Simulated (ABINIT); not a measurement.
A run of ABINIT 10.8.3 (patched build) is set up as follows.

File run.py:

```python
import json, os
import numpy as np
from ase.constraints import FixSymmetry
from ase.optimize import LBFGS
from ase.filters import FrechetCellFilter
from ase.units import GPa
from ase.calculators.abinit import Abinit, AbinitProfile
from ase import Atoms

atoms = Atoms(['Rh', 'Ti'],
              cell=[[2.988, 0.0, 0.0], [0.0, 2.988, 0.0], [0.0, 0.0, 3.35]],
              scaled_positions=[[0.0, 0.0, 0.0], [0.5, 0.5, 0.5]],
              pbc=True)

profile = AbinitProfile(command='abinit', pp_paths=[os.path.abspath('pseudos')])
params = dict(
    pps='pawxml', xc='PBE',
    chksymtnons=0,
    tolsym=1e-05,
    ecut=435.3822,
    pawecutdg=870.7644,
    pawxcdev=0,
    kptopt=1,
    ngkpt=[9, 9, 8],
    nshiftk=1,
    shiftk=[0.0, 0.0, 0.0],
    ixc=11,
    nband=19,
    occopt=3,
    tsmear=0.05,
    nstep=100,
    tolvrs=1e-09,
    prtwf=0,
    prtden=0,
    ecutsm=0.5,
)

atoms.calc = Abinit(profile=profile, directory='run', **params)
atoms.set_constraint(FixSymmetry(atoms, symprec=1e-4))
opt = LBFGS(FrechetCellFilter(atoms), trajectory='opt.traj')
converged = opt.run(fmax=0.02, steps=30)
print('converged', converged)
print('cell (A)', np.round(atoms.cell[:], 5).tolist())
energy = atoms.get_potential_energy()
forces = atoms.get_forces()
stress = atoms.get_stress()
print(f'energy {energy:.6f} eV')
print('forces (eV/A)')
print(np.round(forces, 5))
print('stress (GPa, Voigt, tension positive)', np.round(stress / GPa, 4))
json.dump(dict(energy=energy, forces=forces.tolist(), stress=stress.tolist(), cell=atoms.cell.tolist(), frac=atoms.get_scaled_positions(wrap=False).tolist()), open('results.json', 'w'))
```

Potentials or basis: JTH PAW PBE v2.0.

Launch:

```sh
$ python run.py
```

Task: What does it give for the band gap on the k mesh?

Result: None (metal or under the smearing width).

Task: Predict the relaxed volume.

Result: 15.01 Å³/atom.

Task: Estimate the space group after relaxing (to 0.05 Å).

Result: P4/mmm (No. 123).

Final structure:
```cif
data_structure
_symmetry_space_group_name_H-M 'P 1'
_symmetry_Int_Tables_number 1
_cell_length_a 2.9632
_cell_length_b 2.9632
_cell_length_c 3.4195
_cell_angle_alpha 90.000
_cell_angle_beta 90.000
_cell_angle_gamma 90.000
_cell_volume 30.02
loop_
_atom_site_label
_atom_site_type_symbol
_atom_site_fract_x
_atom_site_fract_y
_atom_site_fract_z
_atom_site_occupancy
Rh1 Rh 0.00000 0.00000 0.00000 1
Ti1 Ti 0.50000 0.50000 0.50000 1
```

Caveat: the log and the count of SCF iterations are those of the last ABINIT call alone. PBE usually gives volumes a little too large and moduli too small.

Time and hardware: the PBE cell relaxation behind this (2 atoms in its input) took 4.9 min of wall time on one thread of Arm Neoverse V1. The host was shared, so the time is rough.
